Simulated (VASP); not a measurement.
GaAs: relaxation of cell and atoms with MS2

Crystal: GaAs.

```
As Ga
1.0
     3.99359    0.00000    0.00000
    -1.99680    3.45855    0.00000
     0.00000    0.00000    6.58611
As Ga
2 2
Cartesian
  1.9968 1.1529 5.7564
  0.0000 2.3057 2.4633
  1.9968 1.1529 3.2929
  0.0000 2.3057 6.5860
```

Measurements of this composition are mostly on another form, of space group No. 216.

```yaml
Program: VASP 6.6.1
Task: relaxation of cell and atoms
Functional: MS2
Potentials_or_basis: VASP PAW PBE potentials, release 64 (As, Ga_d)
Cutoff: 600 eV
k_mesh: 8 × 8 × 4
Occupations: fermi-dirac, width 0.05 eV
Spin: no spin polarisation
Further_INCAR_settings: ALGO = Normal; EDIFF = 1e-07; IBRION = 2; EDIFFG = -0.01; NSW = 40; ISIF = 3
```

```
Relaxed volume                         : 22.62 Å³/atom
Relaxed cell                           : a = 3.987 Å, b = 3.987 Å, c = 6.573 Å, α = 90.00°, β = 90.00°, γ = 120.00°
Space group after relaxing (to 0.05 Å) : P6_3mc (No. 186)
Energy gained by relaxing              : 0.3 meV/atom
Ionic steps                            : 5
Pressure after relaxing                : 0.0 GPa
Largest force after relaxing           : 0.005 eV/Å
Band gap on the k mesh                 : 0.92 eV, direct
```

Forces on the atoms (eV/Å):
```
As   0.000  0.000 -0.005
As   0.000  0.000 -0.005
Ga   0.000  0.000  0.005
Ga   0.000  0.000  0.005
```

Step by step:
| step | energy change (eV) | largest force (eV/Å) | pressure (GPa) | volume (Å³) |
| --- | --- | --- | --- | --- |
| 1 | 0.0000 | 0.0129 | -0.31 | 90.97 |
| 2 | -0.0011 | 0.0131 | 0.07 | 90.39 |
| 3 | -0.0011 | 0.0131 | 0.05 | 90.41 |
| 4 | -0.0011 | 0.0131 | 0.01 | 90.49 |
| 5 | -0.0011 | 0.0052 | 0.00 | 90.48 |

Final structure:
```xyz
4
Lattice="3.9869 0.0000 0.0000 -1.9934 3.4528 0.0000 0.0000 0.0000 6.5727" Properties=species:S:1:pos:R:3 pbc="T T T"
As    1.9934    1.1509    5.7435
As    0.0000    2.3018    2.4571
Ga    1.9934    1.1509    3.2874
Ga    0.0000    2.3018    0.0010
```

Levels at points of the mesh, in eV from the valence-band top:
```csv
k point,band 14,band 15,band 16,band 17,band 18,band 19,band 20,band 21,band 22
"(0.00, 0.00, 0.00)",-1.27,-1.27,-0.21,0.00,0.00,0.92,1.00,3.70,3.70
"(0.50, 0.00, 0.00)",-5.86,-4.16,-2.75,-2.45,-1.24,1.49,2.61,3.90,4.78
"(0.00, 0.00, 0.50)",-4.25,-0.72,-0.72,-0.72,-0.72,1.76,1.76,4.54,4.54
"(0.50, 0.00, 0.50)",-6.78,-2.23,-2.23,-2.12,-2.12,1.49,1.49,3.10,3.10
```

It took 18 min on 1 thread of AMD EPYC 7R13 Processor (Zen 3), with other jobs on the host, peak memory 0.26 GiB.

Caveat: the PAW data sets were made with another functional, which shifts forces and pressure a little. A k mesh can miss the band edges.
